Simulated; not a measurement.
**BaCu2As2: do energies and stresses tell the same story?**

Theory: DFT PBE, scalar-relativistic, plane waves, PAW.

Settings: cutoff 420 eV, Γ-centred mesh 12×12×12 on the computed 5-atom cell, Gaussian smearing of 0.10 eV; no spin polarisation.

Relaxed cell: I4/mmm, a = 4.249 Å, b = 4.249 Å, c = 11.643 Å, α = 90.00°, β = 90.00°, γ = 90.00°, 5 atoms in the primitive cell. Whether it is the stable form of this composition wasn't checked.

Energies at zero smearing and pressures from the stress tensor, at volumes with shape and atoms relaxed:
```tsv
V (Å³/atom)	E − E(first) (meV/atom)	P (GPa)
19.133	0.00	6.48
19.764	-20.19	3.91
20.395	-31.08	1.77
21.026	-34.29	0.02
21.656	-31.30	-1.52
22.287	-22.83	-2.79
```

Problem. Check P = −dE/dV between neighbouring volumes, and get the bulk modulus from the pressures alone.

Solution. With 1 eV/Å³ = 160.2 GPa:
```tsv
middle V (Å³/atom)	−ΔE/ΔV (GPa)	mean P (GPa)
19.449	5.128	5.195
20.080	2.765	2.843
20.710	0.818	0.894
21.341	-0.761	-0.751
21.972	-2.151	-2.156
```

The two differ by 0.08 GPa at most. The mean of two end pressures misses the average over a step by about ΔV² P″/12, up to 0.05 GPa here; with that taken off 0.05 GPa remains. The stress is the derivative of the free energy, not of the energy at zero smearing, and with free energies 0.02 GPa remains. Around V = 21.026 Å³/atom, the two neighbours give B = −V ΔP/ΔV = 21.026 × 3.29 / 1.262 = 54.8 GPa, against B0 = 53.9 GPa from the Birch–Murnaghan fit of the energies.

Wall-clock times with 5 atoms in the input, where recorded: PBE single point, 1.9 min; PBE fixed-volume relaxation (5 runs), 2.4 to 2.9 min each; PBE cell relaxation, 2.7 min. They ran on 2 threads of Arm Neoverse V2. Launch command: `dft run input.yaml --threads 2 --pin off --max-ram 5120MiB --backend cpu --events-out ev --progress --plain --runs-dir out`. Each time covers all that its run computed. The hosts were shared with other jobs. The program was a development build.
